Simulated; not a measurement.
# NaNiO2 (C2/m): one cell, many starting occupations (series 2)

Task: map the metastable states of NaNiO2 (C2/m) by varying the start. Cell and atoms stay fixed.

Computed with an electronic-structure code (DFT PBE+U (U_eff = 5 eV on Ni d, around-mean-field double counting), plane waves, PAW, unless a step's input says otherwise).

## Step 1: The starting structure

Symmetry: C2/m, No. 12, monoclinic system. The conventional cell has a = 5.330 Å, b = 2.860 Å, c = 5.590 Å, α = 90.00°, β = 110.50°, γ = 90.00°. Around Na (site symmetry 2/m) lie 6 O at 2.29 to 2.34 Å. Ni (site symmetry 2/m) has 6 O at 1.95 to 2.17 Å as nearest neighbours. Around O (site symmetry m) lie 3 Ni at 1.95 to 2.17 Å and 3 Na at 2.29 to 2.34 Å.

Cell or atoms stand a little off a more symmetric structure (R-3m at a tolerance of 0.3 Å), so results at this geometry aren't those of that ideal crystal.

Coordinates:

```
Na Ni O
1.0
     2.66500   -1.43000    0.00000
     0.70734    1.43000    5.23600
    -3.91532    0.00000   10.47200
Na Ni O
2 2 4
Direct
  0.50000 0.50000 0.00000
  0.50000 0.50000 0.50000
  0.00000 0.00000 0.00000
  0.00000 0.00000 0.50000
  0.27800 0.27800 0.25850
  0.72200 0.72200 0.74150
  0.27800 0.27800 0.75850
  0.72200 0.72200 0.24150
```

Magnetic order typed: antiferromagnetic, doubled cell 0 1/2 1/2.

The runs: random orbitals: single harmonics, second filling; random orbitals: fully mixed, first filling; random orbitals: single harmonics, first filling; random orbitals: fully mixed, one electron more; random orbitals: drawn by pairs, first filling.

An earlier series on this cell reached its lowest free state from «random orbitals: drawn by pairs, first filling», perhaps among other starts.

## Step 2: Random orbitals: single harmonics, second filling

Input file input.yaml:

```yaml
crystal:
  lattice:
    - [2.6650007, -1.43000038, 0.0]
    - [0.70734018, 1.43000038, 5.23600138]
    - [-3.91532104, 0.0, 10.47200276]
  atoms:
    - { symbol: Na, position: [0.5, 0.5, 0.0] }
    - { symbol: Ni, position: [0.0, 0.0, 0.0], spin: 1.0 }
    - { symbol: O, position: [0.278, 0.278, 0.2585] }
    - { symbol: O, position: [0.722, 0.722, 0.7415] }
    - { symbol: Na, position: [0.5, 0.5, 0.5] }
    - { symbol: Ni, position: [0.0, 0.0, 0.5], spin: -1.0 }
    - { symbol: O, position: [0.278, 0.278, 0.7585] }
    - { symbol: O, position: [0.722, 0.722, 0.2415] }
basis:
  ecutwfc: 420
  ecutrho_ratio: 4
kpoints:
  mp_grid: { grid: [8, 8, 4] }
hamiltonian:
  xc: pbe
  hubbard:
    sites:
      - { site: 1, l: d, u_eff: 5.0, starting_ns: [{ spin: up, occupation_matrix: s1up }, { spin: down, occupation_matrix: s1down }] }
      - { site: 5, l: d, u_eff: 5.0, starting_ns: [{ spin: up, occupation_matrix: s5up }, { spin: down, occupation_matrix: s5down }] }
    double_counting: amf
    occupation_matrices:
      s1up:
        matrix:
          - [0.97, 0.0, 0.0, 0.0, 0.0]
          - [0.0, 0.97, 0.0, 0.0, 0.0]
          - [0.0, 0.0, 0.97, 0.0, 0.0]
          - [0.0, 0.0, 0.0, 0.02, 0.0]
          - [0.0, 0.0, 0.0, 0.0, 0.97]
      s1down:
        matrix:
          - [0.97, 0.0, 0.0, 0.0, 0.0]
          - [0.0, 0.97, 0.0, 0.0, 0.0]
          - [0.0, 0.0, 0.97, 0.0, 0.0]
          - [0.0, 0.0, 0.0, 0.02, 0.0]
          - [0.0, 0.0, 0.0, 0.0, 0.02]
      s5up:
        matrix:
          - [0.97, 0.0, 0.0, 0.0, 0.0]
          - [0.0, 0.97, 0.0, 0.0, 0.0]
          - [0.0, 0.0, 0.97, 0.0, 0.0]
          - [0.0, 0.0, 0.0, 0.02, 0.0]
          - [0.0, 0.0, 0.0, 0.0, 0.02]
      s5down:
        matrix:
          - [0.97, 0.0, 0.0, 0.0, 0.0]
          - [0.0, 0.97, 0.0, 0.0, 0.0]
          - [0.0, 0.0, 0.97, 0.0, 0.0]
          - [0.0, 0.0, 0.0, 0.02, 0.0]
          - [0.0, 0.0, 0.0, 0.0, 0.97]
    ns_hold: until_converged
scf:
  occupations: { method: gaussian, width: 0.05 }
  lower_state_search: "off"
  max_iter: 150
output:
  forces: true
  stress: true
  eigenvalues: true
  populations: true
  hubbard: { sites: [{ site: 1, l: d }, { site: 5, l: d }] }
magnetization:
  spin_polarized: true
```

The typed matrices put 0.97 on the chosen orbitals and 0.02 on the others, and are held until the SCF converges, then released.

Run with:

```
dft run input.yaml --threads 4 --pin off --max-ram 6144MiB --backend cpu --events-out ev --progress --plain --runs-dir out
```

What it wrote, cut to the lines that bear on the results:

```text
Warning: RAYON_NUM_THREADS=4 ignored (pool sized by the plan → 4); use --threads N
[...]
Na: projections on atomic orbitals take those of the free atom [He] 2s2 2p6 3s1, of charge +0.00 (hamiltonian.pseudopotentials.projection_atoms); the dataset's partial waves leave at most 1.8e-8 of an orbital's norm unspanned inside its sphere
Ni: projections on atomic orbitals take those of the free atom [Ne] 3s2 3p6 3d8 4s2, of charge +0.00 (hamiltonian.pseudopotentials.projection_atoms); the dataset's partial waves leave at most 1.6e-6 of an orbital's norm unspanned inside its sphere
O: projections on atomic orbitals take those of the free atom [He] 2s2 2p4, of charge +0.00 (hamiltonian.pseudopotentials.projection_atoms); the dataset's partial waves leave at most 1.9e-8 of an orbital's norm unspanned inside its sphere
[...]
Pseudopotentials: kind: paw
Pseudopotential: Na, paw, valence charge 9, recommended cutoff 420 eV (normal), Na.paw
Pseudopotential: Ni, paw, valence charge 18, recommended cutoff 420 eV (normal), Ni.paw
Pseudopotential: O, paw, valence charge 6, recommended cutoff 420 eV (normal), O.paw
Functional definition: PBE
[...]
Crystal: 8 atoms, lattice volume = 79.817 Å³
Basis set: ecut = 420 eV, 1557 PW (Γ), FFT grids on a1, a2, a1−2a2+a3, exchange–correlation on 48×80×72 points (8 copies of the dense FFT grid, shifted against one another)
Bands: 48, of which v1, the nominal top of the filled ones, is band 39 counted from 1 (38 counted from 0)
Symmetry: 2 space group operations
Space group: P-1 (ITA 2), of the structure as read, at distance tolerance 4.3e-5 Å
[...]
WARN: hamiltonian.hubbard: on 4 of 4 specified blocks the occupation matrix of this SCF's result fails the test of the specified filling. At site 1 ↑ (sites count from 0 in the list of atoms of the cell that this SCF solves) the least filled combination of the orbitals specified full has [...]
     2      O      6.9499     0.0869
     3      O      6.9499     0.0869
     4     Na      8.2680    -0.0044
     5     Ni     16.6628     0.7383
     6      O      6.9499    -0.0869
     7      O      6.9499    -0.0869
  spilling = 0.004346 (of n_electrons = 78.000000)
--- Occupation matrices: 2 shells (run DFT+U table (all-electron-ortho-atomic); ε = 4.20e-3) ---
  Ni1 d_3D: site group C2h (2/m); on the run's cell Ci (-1)
  Ni1 d_3D up     Tr n = 3.6692  λ = 0.218 0.457 0.997 0.998 0.999  [xz 0.61 (Eg 1.00) Ag(1.00)/Ag(1.00) | yz 0.68 (Eg 1.00) Bg(1.00)/Ag(1.00) | 3× z2 0.33 (T2g 1.00) Ag(0.67)/Ag(1.00)]
  Ni1 d_3D dn     Tr n = 4.4174  λ = 0.430 0.993 0.998 0.998 0.998  [yz 0.66 (Eg 1.00) Bg(1.00)/Ag(1.00) | xz 0.67 (Eg 0.86) Ag(1.00)/Ag(1.00) | 3× z2 0.30 (T2g 0.95) Ag(0.67)/Ag(1.00)]
  specified occupation → Ni1 d_3D up: matrix, ‖Δ‖_F = 1.1015, Tr Δ = +0.2308, displaced = 0.9636, d_λ = 0.5520; orbital distance = 1.1070
  specified occupation → Ni1 d_3D dn: matrix, ‖Δ‖_F = 1.3569, Tr Δ = -1.4674, displaced = 1.1432, d_λ = 1.0571; orbital distance = 1.6889
  Ni5 d_3D: site group C2h (2/m); on the run's cell Ci (-1)
  Ni5 d_3D up     Tr n = 4.4174  λ = 0.430 0.993 0.998 0.998 0.998  [yz 0.66 (Eg 1.00) Bg(1.00)/Ag(1.00) | xz 0.67 (Eg 0.86) Ag(1.00)/Ag(1.00) | 3× z2 0.30 (T2g 0.95) Ag(0.67)/Ag(1.00)]
  Ni5 d_3D dn     Tr n = 3.6692  λ = 0.218 0.457 0.997 0.998 0.999  [xz 0.61 (Eg 1.00) Ag(1.00)/Ag(1.00) | yz 0.68 (Eg 1.00) Bg(1.00)/Ag(1.00) | 3× z2 0.33 (T2g 1.00) Ag(0.67)/Ag(1.00)]
  specified occupation → Ni5 d_3D up: matrix, ‖Δ‖_F = 1.3569, Tr Δ = -1.4674, displaced = 1.1432, d_λ = 1.0571; orbital distance = 1.6889
  specified occupation → Ni5 d_3D dn: matrix, ‖Δ‖_F = 1.1015, Tr Δ = +0.2308, displaced = 0.9636, d_λ = 0.5520; orbital distance = 1.1070
  Tr n, λ and their labels are of the run-group-symmetrised matrices; stabiliser: 4 of 8 elements of G0×{1,Θ} (closed), max defect 1.6e-15 at τ = 8.9e-4
```

It took 25 s on 4 threads of Intel Xeon 6975P-C (Granite Rapids), shared host; peak memory 1.2 GiB.

Result: a gap on the mesh of 0.96 eV, pressure 0.1 GPa, moments in spheres Ni -0.74, 0.74; O 0.07, -0.07 μB, largest force component 0.82 eV/Å, 2 symmetry operations imposed. The program reports that the typed filling wasn't kept.

How the shells are filled (orbitals counted by the eigenvalues of the occupation matrices):

| shell | channel | electrons | over 0.8 | 0.2 to 0.8 | under 0.2 |
| --- | --- | --- | --- | --- | --- |
| Ni 3d (atom 2) | up | 3.67 | 3 | 2 | 0 |
| Ni 3d (atom 2) | down | 4.42 | 4 | 1 | 0 |
| Ni 3d (atom 6) | up | 4.42 | 4 | 1 | 0 |
| Ni 3d (atom 6) | down | 3.67 | 3 | 2 | 0 |

## Step 3: Random orbitals: fully mixed, first filling

Input file input.yaml:

```yaml
crystal:
  lattice:
    - [2.6650007, -1.43000038, 0.0]
    - [0.70734018, 1.43000038, 5.23600138]
    - [-3.91532104, 0.0, 10.47200276]
  atoms:
    - { symbol: Na, position: [0.5, 0.5, 0.0] }
    - { symbol: Ni, position: [0.0, 0.0, 0.0], spin: 3.0 }
    - { symbol: O, position: [0.278, 0.278, 0.2585] }
    - { symbol: O, position: [0.722, 0.722, 0.7415] }
    - { symbol: Na, position: [0.5, 0.5, 0.5] }
    - { symbol: Ni, position: [0.0, 0.0, 0.5], spin: -3.0 }
    - { symbol: O, position: [0.278, 0.278, 0.7585] }
    - { symbol: O, position: [0.722, 0.722, 0.2415] }
basis:
  ecutwfc: 420
  ecutrho_ratio: 4
kpoints:
  mp_grid: { grid: [8, 8, 4] }
hamiltonian:
  xc: pbe
  hubbard:
    sites:
      - { site: 1, l: d, u_eff: 5.0, starting_ns: [{ spin: up, occupation_matrix: s1up }, { spin: down, occupation_matrix: s1down }] }
      - { site: 5, l: d, u_eff: 5.0, starting_ns: [{ spin: up, occupation_matrix: s5up }, { spin: down, occupation_matrix: s5down }] }
    double_counting: amf
    occupation_matrices:
      s1up:
        matrix:
          - [0.97, 0.0, 0.0, 0.0, 0.0]
          - [0.0, 0.97, 0.0, 0.0, 0.0]
          - [0.0, 0.0, 0.97, 0.0, 0.0]
          - [0.0, 0.0, 0.0, 0.97, 0.0]
          - [0.0, 0.0, 0.0, 0.0, 0.97]
      s1down:
        matrix:
          - [0.26264, 0.31284, -0.26503, 0.05874, 0.00831]
          - [0.31284, 0.42536, -0.34806, 0.03986, -0.01308]
          - [-0.26503, -0.34806, 0.32961, 0.04969, 0.06646]
          - [0.05874, 0.03986, 0.04969, 0.67847, 0.42948]
          - [0.00831, -0.01308, 0.06646, 0.42948, 0.30392]
      s5up:
        matrix:
          - [0.26264, 0.31284, -0.26503, 0.05874, 0.00831]
          - [0.31284, 0.42536, -0.34806, 0.03986, -0.01308]
          - [-0.26503, -0.34806, 0.32961, 0.04969, 0.06646]
          - [0.05874, 0.03986, 0.04969, 0.67847, 0.42948]
          - [0.00831, -0.01308, 0.06646, 0.42948, 0.30392]
      s5down:
        matrix:
          - [0.97, 0.0, 0.0, 0.0, 0.0]
          - [0.0, 0.97, 0.0, 0.0, 0.0]
          - [0.0, 0.0, 0.97, 0.0, 0.0]
          - [0.0, 0.0, 0.0, 0.97, 0.0]
          - [0.0, 0.0, 0.0, 0.0, 0.97]
    ns_hold: { iters: 5 }
scf:
  occupations: { method: gaussian, width: 0.05 }
  lower_state_search: "off"
  max_iter: 150
output:
  forces: true
  stress: true
  eigenvalues: true
  populations: true
  hubbard: { sites: [{ site: 1, l: d }, { site: 5, l: d }] }
magnetization:
  spin_polarized: true
```

The typed matrices put 0.97 on the chosen orbitals and 0.02 on the others, and are held for 5 cycles.

Run with:

```
dft run input.yaml --threads 4 --pin off --max-ram 6144MiB --backend cpu --events-out ev --progress --plain --runs-dir out
```

What it wrote, cut to the lines that bear on the results:

```text
Warning: RAYON_NUM_THREADS=4 ignored (pool sized by the plan → 4); use --threads N
[...]
Na: projections on atomic orbitals take those of the free atom [He] 2s2 2p6 3s1, of charge +0.00 (hamiltonian.pseudopotentials.projection_atoms); the dataset's partial waves leave at most 1.8e-8 of an orbital's norm unspanned inside its sphere
Ni: projections on atomic orbitals take those of the free atom [Ne] 3s2 3p6 3d8 4s2, of charge +0.00 (hamiltonian.pseudopotentials.projection_atoms); the dataset's partial waves leave at most 1.6e-6 of an orbital's norm unspanned inside its sphere
O: projections on atomic orbitals take those of the free atom [He] 2s2 2p4, of charge +0.00 (hamiltonian.pseudopotentials.projection_atoms); the dataset's partial waves leave at most 1.9e-8 of an orbital's norm unspanned inside its sphere
[...]
[... 1 set-up line as earlier in the session ...]
[...]
  specified occupation → Ni1 d_3D up: matrix, ‖Δ‖_F = 0.5431, Tr Δ = +0.4326, displaced = 0.3241, d_λ = 0.5431; orbital distance = 0.0000
  specified occupation → Ni1 d_3D dn: matrix, ‖Δ‖_F = 1.5021, Tr Δ = -1.6692, displaced = 1.4315, d_λ = 1.0894; orbital distance = 1.3173
  Ni5 d_3D: site group C2h (2/m); on the run's cell Ci (-1)
  Ni5 d_3D up     Tr n = 3.6692  λ = 0.218 0.457 0.997 0.998 0.999  [xz 0.61 (Eg 1.00) Ag(1.00)/Ag(1.00) | yz 0.68 (Eg 1.00) Bg(1.00)/Ag(1.00) | 3× z2 0.33 (T2g 1.00) Ag(0.67)/Ag(1.00)]
  Ni5 d_3D dn     Tr n = 4.4174  λ = 0.430 0.993 0.998 0.998 0.998  [yz 0.66 (Eg 1.00) Bg(1.00)/Ag(1.00) | 4× x2-y2 0.25 (T2g 0.75) Ag(0.75)/Ag(1.00)]
  specified occupation → Ni5 d_3D up: matrix, ‖Δ‖_F = 1.5021, Tr Δ = -1.6692, displaced = 1.4315, d_λ = 1.0894; orbital distance = 1.3173
  specified occupation → Ni5 d_3D dn: matrix, ‖Δ‖_F = 0.5431, Tr Δ = +0.4326, displaced = 0.3241, d_λ = 0.5431; orbital distance = 0.0000
  Tr n, λ and their labels are of the run-group-symmetrised matrices; stabiliser: 4 of 8 elements of G0×{1,Θ} (closed), max defect 1.6e-15 at τ = 1.5e-3
```

Run time: 15 s. Hardware: 4 threads of Intel Xeon 6975P-C (Granite Rapids), shared host; peak memory 1.2 GiB.

It ends with a gap on the mesh of 0.96 eV, pressure 0.1 GPa, moments in spheres Ni 0.74, -0.74; O -0.07, 0.07 μB, largest force component 0.82 eV/Å, 2 symmetry operations imposed. The program reports that the typed filling wasn't kept.

The shells' filling, with natural orbitals sorted by occupation:

| shell | channel | electrons | over 0.8 | 0.2 to 0.8 | under 0.2 |
| --- | --- | --- | --- | --- | --- |
| Ni 3d (atom 2) | up | 4.42 | 4 | 1 | 0 |
| Ni 3d (atom 2) | down | 3.67 | 3 | 2 | 0 |
| Ni 3d (atom 6) | up | 3.67 | 3 | 2 | 0 |
| Ni 3d (atom 6) | down | 4.42 | 4 | 1 | 0 |

## Step 4: Random orbitals: single harmonics, first filling

Changes to input.yaml since step 3:

```diff
@@ -36,14 +36,14 @@
         matrix:
-          - [0.26264, 0.31284, -0.26503, 0.05874, 0.00831]
-          - [0.31284, 0.42536, -0.34806, 0.03986, -0.01308]
-          - [-0.26503, -0.34806, 0.32961, 0.04969, 0.06646]
-          - [0.05874, 0.03986, 0.04969, 0.67847, 0.42948]
-          - [0.00831, -0.01308, 0.06646, 0.42948, 0.30392]
+          - [0.97, 0.0, 0.0, 0.0, 0.0]
+          - [0.0, 0.02, 0.0, 0.0, 0.0]
+          - [0.0, 0.0, 0.02, 0.0, 0.0]
+          - [0.0, 0.0, 0.0, 0.97, 0.0]
+          - [0.0, 0.0, 0.0, 0.0, 0.02]
       s5up:
         matrix:
-          - [0.26264, 0.31284, -0.26503, 0.05874, 0.00831]
-          - [0.31284, 0.42536, -0.34806, 0.03986, -0.01308]
-          - [-0.26503, -0.34806, 0.32961, 0.04969, 0.06646]
-          - [0.05874, 0.03986, 0.04969, 0.67847, 0.42948]
-          - [0.00831, -0.01308, 0.06646, 0.42948, 0.30392]
+          - [0.97, 0.0, 0.0, 0.0, 0.0]
+          - [0.0, 0.02, 0.0, 0.0, 0.0]
+          - [0.0, 0.0, 0.97, 0.0, 0.0]
+          - [0.0, 0.0, 0.0, 0.02, 0.0]
+          - [0.0, 0.0, 0.0, 0.0, 0.02]
       s5down:
@@ -55,3 +55,3 @@
           - [0.0, 0.0, 0.0, 0.0, 0.97]
-    ns_hold: { iters: 5 }
+    ns_hold: until_converged
 scf:
```

The typed matrices put 0.97 on the chosen orbitals and 0.02 on the others, and are held until the SCF converges, then released.

Run with:

```
dft run input.yaml --threads 4 --pin off --max-ram 6144MiB --backend cpu --events-out ev --progress --plain --runs-dir out
```

What it wrote, cut to the lines that bear on the results:

```text
Warning: crystal.symmetry: narrowed to the stabiliser of the occupation matrices — unitary ops 2 → 2, anti-unitary 2 → 0; lowered by the specified shells (site 1, l: d), (site 5, l: d); largest admitted image defect 4.4e-16, smallest excluded 9.5e-1 — at a splitting's scale: the group the [...]
Warning: RAYON_NUM_THREADS=4 ignored (pool sized by the plan → 4); use --threads N
[...]
Na: projections on atomic orbitals take those of the free atom [He] 2s2 2p6 3s1, of charge +0.00 (hamiltonian.pseudopotentials.projection_atoms); the dataset's partial waves leave at most 1.8e-8 of an orbital's norm unspanned inside its sphere
Ni: projections on atomic orbitals take those of the free atom [Ne] 3s2 3p6 3d8 4s2, of charge +0.00 (hamiltonian.pseudopotentials.projection_atoms); the dataset's partial waves leave at most 1.6e-6 of an orbital's norm unspanned inside its sphere
O: projections on atomic orbitals take those of the free atom [He] 2s2 2p4, of charge +0.00 (hamiltonian.pseudopotentials.projection_atoms); the dataset's partial waves leave at most 1.9e-8 of an orbital's norm unspanned inside its sphere
[...]
[... 1 set-up line as earlier in the session ...]
[...]
WARN: hamiltonian.hubbard: on 3 of 4 specified blocks the occupation matrix of this SCF's result fails the test of the specified filling. At site 1 ↓ (sites count from 0 in the list of atoms of the cell that this SCF solves) the least filled combination of the orbitals specified full has [...]
  Ni1 d_3D up     Tr n = 4.9849  λ = 0.994 0.995 0.998 0.999 0.999  [5× z2 0.20 (T2g 0.60) Ag(0.60)/Ag(1.00)]
  Ni1 d_3D dn     Tr n = 2.9777  λ = 0.159 0.299 0.525 0.997 0.998  [z2 0.45 (T2g 1.00) Ag(1.00)/Ag(1.00) | xz 0.62 (Eg 1.00) Ag(1.00)/Ag(1.00) | yz 0.64 (Eg 0.99) Bg(1.00)/Ag(1.00) | 2× xy 0.32 (T2g 1.00) Bg(0.50)/Ag(1.00)]
  specified occupation → Ni1 d_3D up: matrix, ‖Δ‖_F = 0.0605, Tr Δ = -0.1349, displaced = 0.0675, d_λ = 0.0605; orbital distance = 0.0000
  specified occupation → Ni1 d_3D dn: matrix, ‖Δ‖_F = 1.4801, Tr Δ = -0.9777, displaced = 1.5359, d_λ = 0.5947; orbital distance = 1.5603
  Ni5 d_3D: site group C2h (2/m); on the run's cell Ci (-1)
  Ni5 d_3D up     Tr n = 3.6556  λ = 0.216 0.445 0.997 0.999 0.999  [xz 0.61 (Eg 1.00) Ag(1.00)/Ag(1.00) | yz 0.68 (Eg 1.00) Bg(1.00)/Ag(1.00) | 3× z2 0.33 (T2g 1.00) Ag(0.67)/Ag(1.00)]
  Ni5 d_3D dn     Tr n = 4.4352  λ = 0.458 0.985 0.997 0.997 0.998  [yz 0.66 (Eg 1.00) Bg(1.00)/Ag(1.00) | 4× xz 0.25 (T2g 0.75) Ag(0.75)/Ag(1.00)]
  specified occupation → Ni5 d_3D up: matrix, ‖Δ‖_F = 1.3768, Tr Δ = -1.6556, displaced = 1.2308, d_λ = 1.0843; orbital distance = 1.2552
  specified occupation → Ni5 d_3D dn: matrix, ‖Δ‖_F = 0.5141, Tr Δ = +0.4148, displaced = 0.3043, d_λ = 0.5141; orbital distance = 0.0000
  Tr n, λ and their labels are of the run-group-symmetrised matrices; stabiliser: 2 of 8 elements of G0×{1,Θ} (closed), max defect 1.1e-15 at τ = 3.3e-3
```

Run time: 2.8 min. Hardware: 4 threads of Intel Xeon 6975P-C (Granite Rapids), shared host; peak memory 3.2 GiB.

It ends with a gap on the mesh of 0.59 eV, pressure 4.8 GPa, moments in spheres Ni 2.01, -0.77; O 0.08, 0.23 μB, largest force component 0.66 eV/Å, 2 symmetry operations imposed. The program reports that the typed filling wasn't kept.

The shells' filling, with natural orbitals sorted by occupation:

| shell | channel | electrons | over 0.8 | 0.2 to 0.8 | under 0.2 |
| --- | --- | --- | --- | --- | --- |
| Ni 3d (atom 2) | up | 4.98 | 5 | 0 | 0 |
| Ni 3d (atom 2) | down | 2.98 | 2 | 2 | 1 |
| Ni 3d (atom 6) | up | 3.66 | 3 | 2 | 0 |
| Ni 3d (atom 6) | down | 4.44 | 4 | 1 | 0 |

(Part 1 of 2 ends here.)
